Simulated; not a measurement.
Li2O: stationary points along a deformation path

Theory: DFT r2SCAN, scalar-relativistic, plane waves, PAW. Cutoff 500 eV, Γ-centred 10×10×10 k-points, Gaussian smearing of 0.05 eV. No spin polarisation. Energies are free energies at this smearing, counted from the undisturbed cell; pressure is positive in compression.

Reference structure (as given, not relaxed at this level; it stands at -2.5 GPa):

```
Li O
1.0
     0.00000    2.30950    2.30950
     2.30950    0.00000    2.30950
     2.30950    2.30950    0.00000
Li O
2 1
Cartesian
  1.1547 1.1547 1.1547
  3.4642 3.4642 3.4642
  0.0000 0.0000 0.0000
```

At fixed volume and fractional coordinates, lengths along (0.000, 0.000, 1.000) are scaled against those across it; ρ is that ratio over its starting value. V = 8.212 Å³/atom. Δσ is the stress along the axis less the mean stress across it (compression positive).

```csv
ρ,ΔE (meV/atom),Δσ (GPa),space group
0.650,548.6,75.29,I4/mmm
0.707,355.8,59.29,I4/mmm
0.780,185.3,42.49,I4/mmm
0.850,81.2,28.45,I4/mmm
0.920,22.0,15.18,I4/mmm
0.960,5.4,7.63,I4/mmm
1.000,0.0,0.00,Fm-3m
1.050,8.0,-9.73,I4/mmm
1.100,31.3,-19.71,I4/mmm
1.200,120.1,-40.50,I4/mmm
1.300,260.1,-62.27,I4/mmm
1.414,475.1,-87.94,I4/mmm
1.500,672.1,-107.58,I4/mmm
```

How does the stress give the slope of the energy, and where is the energy stationary?

Along the path d ln(length) is 2/3 d ln ρ on the axis and −1/3 d ln ρ across it, so dE/d ln ρ = −(2/3) V Δσ: the energy falls with ρ where Δσ is positive. Δσ vanishes or changes sign at ρ = 1.000 (Fm-3m), a minimum at 0.0 meV/atom. Pairs of stationary points between two samples would go unseen, and could change a minimum read from distant neighbours into a maximum. At ρ = 1.000 the cell is cubic, where symmetry alone makes the stress isotropic and the slope zero.

Which shear constant sets the curvature at ρ = 1?

For a cubic crystal E/V = (2/3) C (ln ρ)² with C = C′ = (C11 − C12)/2, so Δσ = −2C ln ρ. The parabola of Δσ against ln ρ through ρ = 0.960, 1 and 1.050 gives C ≈ 96 GPa with the ions clamped, rough because the steps are large. It is the stress–strain coefficient at this cell's pressure of -2.5 GPa, not the zero-pressure constant.

Integrate that slope from ρ = 1 to 1.200 by the trapezoid rule.

With V/N in Å³ and 1 eV/Å³ = 160.2 GPa the slopes at ρ = 1.000, 1.050, 1.100, 1.200 are 0, 332, 674, 1384 meV/atom per unit of ln ρ. The steps add 8.1 + 23.4 + 89.5 = 121.0 meV/atom, against 120.1 from the energies; the trapezoid rule misses the curvature of the slope within each step.

Time and hardware: 13 of the runs behind this (r2SCAN single point; inputs of 3 atoms) took 2.2 to 4.3 s of wall time each (median 3.6 s), on one thread of Arm Neoverse V1. Launch command: `dft run input.yaml --threads 1 --pin off --max-ram 2560MiB --backend cpu --events-out ev --progress --plain --runs-dir out`. The hosts were shared, and the program was a development build.
